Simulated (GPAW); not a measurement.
SiC (Moissanite 3C):

```
CELL_PARAMETERS angstrom
0.00000 2.17900 2.17900
2.17900 0.00000 2.17900
2.17900 2.17900 0.00000
ATOMIC_POSITIONS crystal
Si 0.00000 0.00000 0.00000
C 0.75000 0.75000 0.75000
```

Program: GPAW 26.7.0. Alike in all runs: no spin polarisation; cell as given; smearing fermi-dirac 0.05 eV. Hardware: 1 thread of Intel(R) Xeon(R) Platinum 8488C (Sapphire Rapids), on a shared host.

**Question.** Order these runs on this cell by their wall time, lowest first.
A. task single point; level YS-PBE0; potentials or basis GPAW PAW data sets (gpaw-data 1.2.1), pw; k mesh 5 × 5 × 5; cutoff (eV) 600; maxiter 60; mesh quality coarse
B. task band structure; level LDA; potentials or basis PAW data sets generated in the run's folder for this functional, pw; k mesh 10 × 10 × 10; cutoff (eV) 800; maxiter 150; band path GXWKGLUWLK,UX; band points 100; mesh quality not flagged
C. task band structure; level TPSS; potentials or basis GPAW PAW data sets (gpaw-data 1.2.1), pw; k mesh 10 × 10 × 10; cutoff (eV) 800; maxiter 150; eigensolver davidson; band path GXWKGLUWLK,UX; band points 80; mesh quality not flagged

**Answer.** B (25 s), C (110 s), A (1500 s).

Caveats: some runs use coarse meshes.

Runs at the PBE level aren't shown here.
